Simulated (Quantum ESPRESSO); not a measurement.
# AgAu (P-6m2) in Quantum ESPRESSO: settings compared, part 2 of 3

Quantum ESPRESSO 7.5. The steps go on from the part before.

### 4 Relaxation of cell and atoms, PBEsol+D3(BJ)

run.py reads:

```python
import numpy as np
from ase.calculators.espresso import Espresso, EspressoProfile
from ase.io import read

atoms = read('POSCAR')

input_data = {
    'control': {'calculation': 'scf', 'prefix': 'pwscf', 'outdir': './tmp', 'tprnfor': True, 'tstress': True, 'disk_io': 'low'},
    'system': {'ecutwfc': 56.0, 'ecutrho': 448.0, 'nbnd': 22, 'occupations': 'smearing', 'smearing': 'fd', 'degauss': 0.00367493, 'vdw_corr': 'grimme-d3', 'dftd3_version': 4},
    'electrons': {'conv_thr': 4e-10, 'electron_maxstep': 120, 'mixing_beta': 0.5},
}
pseudopotentials = {'Ag': 'ag_pbesol_v1.4.uspp.F.UPF', 'Au': 'au_pbesol_v1.uspp.F.UPF'}
profile = EspressoProfile(command='mpirun -n 2 pw.x -nk 2', pseudo_dir='pseudo')
dft = Espresso(profile=profile, input_data=input_data, pseudopotentials=pseudopotentials, kpts=(10, 10, 6), koffset=(0, 0, 0))
atoms.calc = dft

from ase.optimize import BFGS
from ase.filters import FrechetCellFilter
done = BFGS(FrechetCellFilter(atoms), trajectory='opt.traj').run(fmax=0.02, steps=30)
print('converged', done)
print('cell (A)', np.round(atoms.cell.cellpar(), 5))
print(f'energy {atoms.get_potential_energy():.8f} eV')
print('forces (eV/A)')
print(np.round(atoms.get_forces(), 6))
print('stress (eV/A^3, Voigt)')
print(np.round(atoms.get_stress(), 8))
print(f'Fermi level {dft.get_fermi_level():.4f} eV')
```

POSCAR reads:

```
AgAu
1.0
    2.9351665953      0.0000000000      0.0000000000
   -1.4675832977      2.5419288359      0.0000000000
    0.0000000000      0.0000000000      4.6969050500
Au Ag
1 1
Direct
    0.6666666667      0.3333333333      0.0000000000
    0.0000000000      0.0000000000      0.5000000000
```

Run with:

```bash
> OMP_NUM_THREADS=1 python run.py
```

It took 1.9 min on 2 MPI ranks of Arm Neoverse V2, shared host; peak memory 0.4 GiB.

It converged, with:

```
Free energy                            : -5583.5679 eV
Relaxed volume                         : 16.34 Å³/atom
Relaxed cell                           : a = 2.847 Å, b = 2.847 Å, c = 4.655 Å, α = 90.00°, β = 90.00°, γ = 120.00°
Space group after relaxing (to 0.05 Å) : P-6m2 (No. 187)
Energy gained by relaxing              : 37.2 meV/atom
Ionic steps                            : 6
Pressure after relaxing                : -0.1 GPa
Band gap on the k mesh                 : none (metal or under the smearing width)
```

Stress tensor (GPa, compression positive):
```
-0.06  0.00  0.00
 0.00 -0.06  0.00
 0.00  0.00 -0.14
```

The path:
| step | energy change (eV) | largest force (eV/Å) | pressure (GPa) | volume (Å³) |
| --- | --- | --- | --- | --- |
| 1 | 0.0000 | 0.0000 | -9.30 | 35.04 |
| 2 | -0.0374 | 0.0000 | -6.83 | 34.29 |
| 3 | -0.0711 | 0.0000 | 1.38 | 32.41 |
| 4 | -0.0728 | 0.0000 | 0.01 | 32.67 |
| 5 | -0.0733 | 0.0000 | -0.09 | 32.69 |
| 6 | -0.0745 | 0.0000 | -0.09 | 32.68 |

Final structure:
```yaml
crystal:
  lattice:
    - [2.84740, 0.00000, 0.00000]
    - [-1.42370, 2.46592, 0.00000]
    - [0.00000, 0.00000, 4.65469]
  atoms:
    - { symbol: Au, position: [0.66667, 0.33333, 0.00000] }
    - { symbol: Ag, position: [0.00000, 0.00000, 0.50000] }
```

Levels at points of the mesh, in eV from the Fermi level:
| k point | band 12 | band 13 | band 14 | band 15 | band 16 | band 17 | band 18 | band 19 |
| --- | --- | --- | --- | --- | --- | --- | --- | --- |
| (0.00, 0.00, 0.00) | -4.00 | -4.00 | -2.51 | -2.51 | -0.84 | 3.66 | 15.07 | 17.17 |
| (0.00, 0.00, -0.50) | -4.78 | -3.26 | -3.26 | -2.72 | -2.72 | 11.13 | 11.95 | 15.05 |
| (0.00, -0.50, 0.00) | -2.81 | -2.30 | -1.77 | 0.14 | 1.66 | 6.54 | 7.40 | 8.99 |
| (0.00, -0.50, -0.50) | -2.76 | -2.56 | -1.76 | 0.40 | 0.62 | 3.83 | 5.35 | 13.51 |

Caveat: pairwise dispersion overbinds metals, which lowers pressure and volume. Spin-orbit coupling is left out, which matters for the levels of Au.

### 5 Relaxation of cell and atoms, PBEsol+rVV10

Edit run.py of step 4 so:

```diff
@@ -8,3 +8,3 @@
     'control': {'calculation': 'scf', 'prefix': 'pwscf', 'outdir': './tmp', 'tprnfor': True, 'tstress': True, 'disk_io': 'low'},
-    'system': {'ecutwfc': 56.0, 'ecutrho': 448.0, 'nbnd': 22, 'occupations': 'smearing', 'smearing': 'fd', 'degauss': 0.00367493, 'vdw_corr': 'grimme-d3', 'dftd3_version': 4},
+    'system': {'ecutwfc': 56.0, 'ecutrho': 448.0, 'nbnd': 22, 'input_dft': 'sla+pw+psx+psc+vv10', 'occupations': 'smearing', 'smearing': 'fd', 'degauss': 0.00367493},
     'electrons': {'conv_thr': 4e-10, 'electron_maxstep': 120, 'mixing_beta': 0.5},
@@ -16,5 +16,5 @@
 
-from ase.optimize import BFGS
+from ase.optimize import FIRE
 from ase.filters import FrechetCellFilter
-done = BFGS(FrechetCellFilter(atoms), trajectory='opt.traj').run(fmax=0.02, steps=30)
+done = FIRE(FrechetCellFilter(atoms), trajectory='opt.traj').run(fmax=0.02, steps=30)
 print('converged', done)
```

POSCAR is that of step 4.

Potentials or basis: GBRV 1.5 PBEsol.

Run with:

```bash
> OMP_NUM_THREADS=1 python run.py
```

Log:

```text
Step          Energy          fmax
FIRE:    0    -5579.047052        1.237260
FIRE:    1    -5579.082944        1.010501
FIRE:    2    -5579.126601        0.558752
FIRE:    3    -5579.138324        0.306146
FIRE:    4    -5579.138629        0.291672
FIRE:    5    -5579.139184        0.265332
[... 17 lines left out ...]
FIRE:   23    -5579.142296        0.024526
FIRE:   24    -5579.142313        0.016239
converged True
cell (A) [  2.83704   2.83704   4.64705  90.       90.      120.     ]
energy -5579.14231300 eV
forces (eV/A)
[[-0. -0.  0.]
 [ 0.  0.  0.]]
stress (eV/A^3, Voigt)
[-0.00100263 -0.00100263  0.00093009 -0.          0.         -0.        ]
Fermi level 17.3460 eV
```

espresso.pwi:

```text
&CONTROL
   calculation      = 'scf'
   tstress          = .true.
   tprnfor          = .true.
   outdir           = './tmp'
   prefix           = 'pwscf'
   disk_io          = 'low'
   pseudo_dir       = 'pseudo'
/
&SYSTEM
   nbnd             = 22
   ecutwfc          = 56.0
   ecutrho          = 448.0
   occupations      = 'smearing'
   degauss          = 0.00367493
   smearing         = 'fd'
   input_dft        = 'sla+pw+psx+psc+vv10'
   ntyp             = 2
   nat              = 2
   ibrav            = 0
/
&ELECTRONS
   electron_maxstep = 120
   conv_thr         = 4e-10
   mixing_beta      = 0.5
/
&IONS
/
&CELL
/
&FCP
/
&RISM
/
ATOMIC_SPECIES
Au 196.966569 au_pbesol_v1.uspp.F.UPF
Ag 107.8682 ag_pbesol_v1.4.uspp.F.UPF

K_POINTS automatic
10 10 6  0 0 0

CELL_PARAMETERS angstrom
2.83703530797751 -0.00000000000000 0.00000000000000
-1.41851765403709 2.45694464817163 0.00000000000000
0.00000000000000 0.00000000000000 4.64704681565823

ATOMIC_POSITIONS angstrom
Au 1.4185176541 0.8189815493 0.0000000000  
Ag 0.0000000000 0.0000000000 2.3235234078
```

espresso.pwo:

```text
This program is part of the open-source Quantum ESPRESSO suite
     for quantum simulation of materials; please cite
         "P. Giannozzi et al., J. Phys.:Condens. Matter 21 395502 (2009);
         "P. Giannozzi et al., J. Phys.:Condens. Matter 29 465901 (2017);
         "P. Giannozzi et al., J. Chem. Phys. 152 154105 (2020);
     in publications or presentations arising from this work. More details at

Warning: card &CELL ignored
Warning: card &FCP ignored
Warning: card &RISM ignored

     IMPORTANT: XC functional enforced from input :
     Exchange-correlation= SLA+PW+PSX+PSC+VV10
                           (   1   4  10   8  26   0   0)
     Any further DFT definition will be discarded
     Please, verify this is what you really want

     Message from routine setup:
     using ibrav=0 with symmetry is DISCOURAGED, use correct ibrav instead

     K-points division:     npool     =       2
     Subspace diagonalization in iterative solution of the eigenvalue problem:
     a serial algorithm will be used

     G-vector sticks info
     --------------------
     sticks:   dense  smooth     PW     G-vecs:    dense   smooth      PW
     Sum         889     439    139                34907    12419    2093

     Using Slab Decomposition

     bravais-lattice index     =            0
     lattice parameter (alat)  =       5.3612  a.u.
     unit-cell volume          =     218.5917 (a.u.)^3
     number of atoms/cell      =            2
     number of atomic types    =            2
     number of electrons       =        30.00
     number of Kohn-Sham states=           22
     kinetic-energy cutoff     =      56.0000  Ry
     charge density cutoff     =     448.0000  Ry
     scf convergence threshold =      4.0E-10
     mixing beta               =       0.5000
     number of iterations used =            8  plain     mixing
     Exchange-correlation= SLA+PW+PSX+PSC+VV10
                           (   1   4  10   8  26   0   0)

     celldm(1)=   5.361220  celldm(2)=   0.000000  celldm(3)=   0.000000
     celldm(4)=   0.000000  celldm(5)=   0.000000  celldm(6)=   0.000000

     crystal axes: (cart. coord. in units of alat)
               a(1) = (   1.000000  -0.000000   0.000000 )
               a(2) = (  -0.500000   0.866025   0.000000 )
               a(3) = (   0.000000   0.000000   1.637994 )

     reciprocal axes: (cart. coord. in units 2 pi/alat)
               b(1) = (  1.000000  0.577350 -0.000000 )
               b(2) = (  0.000000  1.154701 -0.000000 )
               b(3) = ( -0.000000 -0.000000  0.610503 )

     PseudoPot. # 1 for Au read from file:
     au_pbesol_v1.uspp.F.UPF
     Pseudo is Ultrasoft + core correction, Zval = 11.0
     Generated by new atomic code, or converted to UPF format
     Using radial grid of  985 points,  7 beta functions with:
                l(1) =   0
                l(2) =   0
                l(3) =   1
                l(4) =   1
                l(5) =   2
                l(6) =   2
                l(7) =   3
     Q(r) pseudized with  6 coefficients,  rinner =    1.900   1.900   1.900
                                                       1.900   1.900   1.900
                                                       1.900

     PseudoPot. # 2 for Ag read from file:
     ag_pbesol_v1.4.uspp.F.UPF
     Pseudo is Ultrasoft + core correction, Zval = 19.0
     Generated by new atomic code, or converted to UPF format
     Using radial grid of  887 points,  6 beta functions with:
                l(1) =   0
                l(2) =   0
                l(3) =   1
                l(4) =   1
                l(5) =   2
                l(6) =   2
     Q(r) pseudized with  6 coefficients,  rinner =    1.300   1.300   1.300
                                                       1.300   1.300

     atomic species   valence    mass     pseudopotential
     Au               11.00   196.96657     Au( 1.00)
     Ag               19.00   107.86820     Ag( 1.00)

     12 Sym. Ops. (no inversion) found

   Cartesian axes

     site n.     atom                  positions (alat units)
         1        Au     tau(   1) = (   0.5000000   0.2886751   0.0000000  )
         2        Ag     tau(   2) = (   0.0000000   0.0000000   0.8189970  )

     number of k points=    56  Fermi-Dirac smearing, width (Ry)=  0.0037
                       cart. coord. in units 2pi/alat
        k(    1) = (   0.0000000   0.0000000   0.0000000), wk =   0.0033333
        k(    2) = (   0.0000000   0.0000000   0.1017505), wk =   0.0066667
        k(    3) = (   0.0000000   0.0000000   0.2035009), wk =   0.0066667
        k(    4) = (   0.0000000   0.0000000  -0.3052514), wk =   0.0033333
        k(    5) = (   0.0000000   0.1154701   0.0000000), wk =   0.0200000
        k(    6) = (   0.0000000   0.1154701   0.1017505), wk =   0.0400000
[... 48 lines left out ...]
        k(   55) = (   0.3000000   0.5196152   0.2035009), wk =   0.0400000
        k(   56) = (   0.3000000   0.5196152  -0.3052514), wk =   0.0200000

     Dense  grid:    34907 G-vectors     FFT dimensions: (  40,  40,  60)

     Smooth grid:    12419 G-vectors     FFT dimensions: (  25,  25,  45)

     Check: negative core charge=   -0.000002

     Initial potential from superposition of free atoms

     starting charge      29.4998, renormalised to      30.0000

Carrying out rVV10 run using the following parameters:
Nqs =      20    Nr_points =    1024   r_max =   100.000
b_value =  6.30000    beta =  0.00901
     q_mesh =  0.00010000  0.00030000  0.00058939  0.00100810
               0.00161396  0.00249058  0.00375900  0.00559430
               0.00824984  0.01209221  0.01765183  0.02569619
               0.03733578  0.05417739  0.07854596  0.11380545
               0.16482331  0.23864234  0.34545298  0.50000000

Gradients computed in Reciprocal space

     Starting wfcs are   22 randomized atomic wfcs

     Self-consistent Calculation

     iteration #  1     ecut=    56.00 Ry     beta= 0.50
     Davidson diagonalization with overlap
     ethr =  1.00E-02,  avg # of iterations =  4.8

     total energy              =    -409.75653950 Ry
     estimated scf accuracy    <       0.88808437 Ry
[... 50 lines left out ...]
     iteration #  9     ecut=    56.00 Ry     beta= 0.50
     Davidson diagonalization with overlap
     ethr =  2.10E-10,  avg # of iterations =  2.0

     End of self-consistent calculation

          k = 0.0000 0.0000 0.0000 (  1545 PWs)   bands (ev):

   -74.5440 -38.0390 -37.9641 -37.9641   7.8588  10.2954  12.4706  12.5886
    12.5886  12.9357  12.9357  13.3696  13.3696  14.8667  14.8667  16.4102
    21.0350  32.3911  34.4655  35.2397  36.1541  36.1541
[... 129 lines left out ...]
   -74.5287 -38.1200 -38.0201 -38.0034  10.1608  10.6579  11.4024  11.5858
    12.9883  13.6925  14.2705  14.6488  15.0786  15.6227  17.1857  18.5759
    21.6823  23.0845  29.5879  30.4353  30.7199  33.2370

          k = 0.0000-0.5774-0.3053 (  1536 PWs)   bands (ev):

   -74.5287 -38.1200 -38.0201 -38.0034  10.2226  10.5531  11.3446  11.4709
    13.3790  13.8173  14.4177  14.6350  14.7961  15.6229  17.7036  17.9170
    21.2476  22.7467  30.9083  31.3123  31.5849  31.7780

          k = 0.1000 0.1732 0.0000 (  1553 PWs)   bands (ev):
[... 187 lines left out ...]
   -74.5271 -38.0869 -38.0578 -38.0180  11.2205  11.2690  11.9040  11.9619
    12.5784  12.5883  13.4229  13.4532  14.6973  15.0543  20.5486  20.6251
    22.5070  24.0917  24.5456  24.6068  33.4222  33.8852

     the Fermi energy is    17.3460 ev

!    total energy              =    -410.05943252 Ry
     estimated scf accuracy    <          2.4E-10 Ry
     smearing contrib. (-TS)   =      -0.00053099 Ry
     internal energy E=F+TS    =    -410.05890154 Ry

     The total energy is F=E-TS. E is the sum of the following terms:
     one-electron contribution =    -129.05803518 Ry
     hartree contribution      =      88.62373556 Ry
     xc contribution           =     -90.47022541 Ry
     ewald contribution        =    -279.15437651 Ry

     convergence has been achieved in   9 iterations

     Forces acting on atoms (cartesian axes, Ry/au):

     atom    1 type  1   force =    -0.00000000   -0.00000000    0.00000000
     atom    2 type  2   force =     0.00000000    0.00000000    0.00000000

     Total force =     0.000000     Total SCF correction =     0.000000

     Computing stress (Cartesian axis) and pressure

          total   stress  (Ry/bohr**3)                   (kbar)     P=        0.57
   0.00001092   0.00000000  -0.00000000            1.61        0.00       -0.00
   0.00000000   0.00001092   0.00000000            0.00        1.61        0.00
   0.00000000   0.00000000  -0.00001013            0.00        0.00       -1.49

=------------------------------------------------------------------------------=
   JOB DONE.
=------------------------------------------------------------------------------=
```

Wall time 8 min (2 MPI ranks of Arm Neoverse V2, shared host); peak memory 0.38 GiB.

What came out:

| Quantity | Value |
| --- | --- |
| Free energy | -5579.1428 eV |
| Relaxed volume | 16.20 Å³/atom |
| Relaxed cell | a = 2.837 Å, b = 2.837 Å, c = 4.647 Å, α = 90.00°, β = 90.00°, γ = 120.00° |
| Space group after relaxing (to 0.05 Å) | P-6m2 (No. 187) |
| Energy gained by relaxing | 47.6 meV/atom |
| Ionic steps | 25 |
| Pressure after relaxing | 0.1 GPa |
| Band gap on the k mesh | none (metal or under the smearing width) |

The path:
```
step  energy change (eV)  largest force (eV/Å)  pressure (GPa)  volume (Å³)
   1              0.0000                0.0000          -10.62        35.04
   2             -0.0359                0.0000           -8.68        34.44
   3             -0.0795                0.0000           -4.62        33.37
   4             -0.0913                0.0000            1.64        32.11
   5             -0.0916                0.0000            1.52        32.13
   6             -0.0921                0.0000            1.31        32.17
   7             -0.0928                0.0000            1.00        32.22
   8             -0.0935                0.0000            0.64        32.29
   9             -0.0941                0.0000            0.24        32.36
  10             -0.0946                0.0000           -0.15        32.43
  11             -0.0949                0.0000           -0.45        32.49
  12             -0.0950                0.0000           -0.69        32.54
  13             -0.0951                0.0000           -0.81        32.56
  14             -0.0952                0.0000           -0.77        32.55
  15             -0.0953                0.0000           -0.56        32.51
  16             -0.0951                0.0000           -0.19        32.44
  17             -0.0951                0.0000           -0.18        32.44
  18             -0.0952                0.0000           -0.17        32.43
  19             -0.0952                0.0000           -0.14        32.43
  20             -0.0952                0.0000           -0.12        32.42
  21             -0.0952                0.0000           -0.09        32.42
  22             -0.0952                0.0000           -0.05        32.41
  23             -0.0952                0.0000           -0.01        32.41
  24             -0.0952                0.0000            0.02        32.40
  25             -0.0953                0.0000            0.06        32.39
```

Final structure:
```
Au Ag
1.0
     2.83704    0.00000    0.00000
    -1.41852    2.45694    0.00000
     0.00000    0.00000    4.64705
Au Ag
1 1
Direct
  0.66667 0.33333 0.00000
  0.00000 0.00000 0.50000
```

Caveat: rVV10's parameter b was fitted to another functional; pairwise dispersion overbinds metals, which lowers pressure and volume. The run has no spin-orbit coupling, so splittings on Au are missing.

[end of part 2 of 3]
